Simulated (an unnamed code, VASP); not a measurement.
**Two plane-wave programs on GaN**

INCAR

```
PREC = Accurate
ENCUT = 520
EDIFF = 1E-6
ISMEAR = 0
SIGMA = 0.05
LREAL = F
LASPH = T
NELM = 100
ALGO = Normal
ISIF = 2
LWAVE = F
LCHARG = F
GGA = PE
NBANDS = 26
```

File KPOINTS:

```
Automatic mesh
0
Gamma
  12 12 6
```

File POSCAR:

```
GaN
1.0
    3.1799996605      0.0000000000      0.0000000000
   -1.5899998303      2.7539604900      0.0000000000
    0.0000000000      0.0000000000      5.1660000000
Ga N
2 2
Direct
    0.3333333333      0.6666666667      0.0000000000
    0.6666666667      0.3333333333      0.5000000000
    0.2704402449      0.6666666667      0.3556426636
    0.6666666667      0.3333333333      0.8750000000
```

Input for the unnamed code:

```yaml
crystal:
  lattice:
    - [3.1799996605, 0.0, 0.0]
    - [-1.5899998303, 2.75396049, 0.0]
    - [0.0, 0.0, 5.166]
  atoms:
    - { symbol: Ga, position: [0.3333333333, 0.6666666667, 0.0] }
    - { symbol: Ga, position: [0.6666666667, 0.3333333333, 0.5] }
    - { symbol: "N", position: [0.2704402449, 0.6666666667, 0.3556426636] }
    - { symbol: "N", position: [0.6666666667, 0.3333333333, 0.875] }
basis:
  ecutwfc: 420
kpoints:
  mp_grid: { grid: [12, 12, 6] }
hamiltonian:
  xc: pbe
scf:
  occupations: { method: gaussian, width: 0.05 }
output:
  forces: true
  stress: true
  eigenvalues: true
```

Alike in both runs: task single point; functional PBE; k mesh 12 × 12 × 6; occupations gaussian, width 0.05 eV; no spin polarisation.

|  | VASP | unnamed code |
| --- | --- | --- |
| version | VASP 6.6.1 | unnamed code |
| potentials or method | VASP PAW PBE potentials, release 64 (Ga_d, N) | scalar-relativistic, plane waves, PAW |
| plane-wave cutoff (eV) | 520 | 420 |
| valence electrons in the cell | 36 | 36 |

```csv
,VASP,unnamed code,unnamed code less VASP
gap on the k mesh at the Fermi level (eV),1.77,1.77,-0.005
least direct gap on the mesh (eV),1.77,1.77,-0.005
pressure (GPa),9.8,9.8,+0.05
largest component of the traceless stress (GPa),5.49,5.57,+0.083
rms of the force components (eV/Å),1.073,1.089,+0.0161
```

Atom by atom the forces differ by 0.018 eV/Å (rms over components).

Caveats: forces of over 1 eV/Å show positions far from the minimum, so gaps and moduli don't describe the material at rest.

Cost of the runs:

|  | unnamed code | VASP |
| --- | --- | --- |
| wall time | 22 s | not given |
| run on | 1 thread | 1 core |
| processor | Intel Xeon Platinum 8488C (Sapphire Rapids) | Intel Xeon 6975P-C (Granite Rapids) |
| launch command | `dft run input.yaml --threads 1 --pin off --max-ram 2560MiB --backend cpu --events-out ev --progress --plain --runs-dir out` | `mpirun -np 1 vasp_std > vasp.out` |

Each run was timed once on a host shared with other jobs, which can slow it. A time includes anything else that the run computed. The unnamed code was a development build.
